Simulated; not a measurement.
# NaTiO2 (R-3m): energies of magnetic orders

An exercise on one series of results from a longer session: the logs are not shown, and one member is left open.

Program: an electronic-structure code. Level of theory: DFT PBE+U (U_eff = 3 eV on Ti 3d), scalar-relativistic, plane waves, PAW. These are calculated values, not measurements.

**The starting structure**

Symmetry: R-3m, No. 166, trigonal system. Conventional cell: a = 3.138 Å, b = 3.138 Å, c = 16.179 Å, α = 90.00°, β = 90.00°, γ = 120.00°. Na (site symmetry -3m) has 6 O at 2.44 Å as nearest neighbours. Around Ti (site symmetry -3m) lie 6 O at 2.10 Å. O (site symmetry 3m) has 3 Ti at 2.10 Å and 3 Na at 2.44 Å as nearest neighbours.

Coordinates:

```cif
data_structure
_symmetry_space_group_name_H-M 'R-3m:H'
_symmetry_Int_Tables_number 166
_cell_length_a 3.1383
_cell_length_b 3.1383
_cell_length_c 16.1792
_cell_angle_alpha 90.000
_cell_angle_beta 90.000
_cell_angle_gamma 120.000
_cell_volume 138.00
loop_
_atom_site_label
_atom_site_type_symbol
_atom_site_symmetry_multiplicity
_atom_site_Wyckoff_symbol
_atom_site_fract_x
_atom_site_fract_y
_atom_site_fract_z
_atom_site_occupancy
Na1 Na 3 a 0.00000 0.00000 0.00000 1
Ti1 Ti 3 b 0.66667 0.33333 0.83333 1
O1 O 6 c 0.00000 0.00000 0.76724 1
```

An earlier run at PBE+U (U_eff = 3 eV on Ti 3d) left this cell at 11.500 Å³/atom and -0.03 GPa (8×8×8 mesh).

The first run:

input.yaml

```yaml
crystal:
  lattice:
    - [0.0, 1.8119187663, 10.7861474336]
    - [-1.5691676812, -0.9059593832, 10.7861474336]
    - [1.5691676812, -0.9059593832, 10.7861474336]
  atoms:
    - { symbol: Na, position: [0.0, 0.0, 0.0] }
    - { symbol: Ti, position: [0.25, 0.25, 0.25], spin: 1.0 }
    - { symbol: O, position: [0.383618873, 0.383618873, 0.383618873] }
    - { symbol: O, position: [0.116381127, 0.116381127, 0.116381127] }
    - { symbol: Na, position: [0.5, 0.5, 0.5] }
    - { symbol: Ti, position: [0.75, 0.75, 0.75], spin: -1.0 }
    - { symbol: O, position: [0.883618873, 0.883618873, 0.883618873] }
    - { symbol: O, position: [0.616381127, 0.616381127, 0.616381127] }
basis:
  ecutwfc: 420
  ecutrho_ratio: 4
kpoints:
  mp_grid: { grid: [5, 5, 5] }
hamiltonian:
  xc: pbe
  hubbard: { sites: [{ species: Ti, l: d, u_eff: 3.0 }] }
scf:
  occupations: { method: gaussian, width: 0.05 }
output:
  forces: true
  stress: true
  eigenvalues: true
  populations: true
  hubbard: { sites: [{ species: Ti, l: d }] }
magnetization:
  spin_polarized: true
```

Launch:

```sh
> dft run input.yaml --threads 4 --pin off --max-ram 10240MiB --backend cpu --events-out ev --progress --plain --runs-dir out
```

Among the steps run: Coarse mesh, to find the state of the open shells; Antiferromagnetic, propagation vector (0, 0, 3/2); Antiferromagnetic, propagation vector (0, -1/2, 1/2); Antiferromagnetic, propagation vector (-1/2, 0, 1).

One of the session's tables, all rows but one given; the rest of the session is left out.

| order | above the lowest (meV/atom) | gap on the mesh (eV) |
| --- | --- | --- |
| ferromagnetic | 1.4 | 1.62 |
| antiferromagnetic, propagation vector (0, 0, 3/2) | ? | ? |
| antiferromagnetic, propagation vector (0, -1/2, 1/2) | 0.0 | 1.93 |
| antiferromagnetic, propagation vector (-1/2, 0, 1) | 0.0 | 1.83 |

Q: Estimate the row for antiferromagnetic, propagation vector (0, 0, 3/2) from the others.

**Answer.** above the lowest (meV/atom): 1.3; gap on the mesh (eV): 1.66. In the column «above the lowest (meV/atom)» it lies between antiferromagnetic, propagation vector (-1/2, 0, 1) (0.0) and ferromagnetic (1.4).

To keep in mind: Only these orders were tried, at zero temperature; the one found in experiment may not be among them. Warnings in the runs' records: stability check not made.

Wall times, where recorded: PBE+U fixed-volume relaxation (4 atoms), 7.6 s; PBE+U single point (6 runs, 8 atoms), 7.8 to 20 s each; PBE+U cell relaxation (8 atoms), 93 s. They ran on 4 threads of Arm Neoverse V2. The times give a sense of scale, and aren't a controlled comparison. The hosts were shared, so the times are rough. The program was a development build.
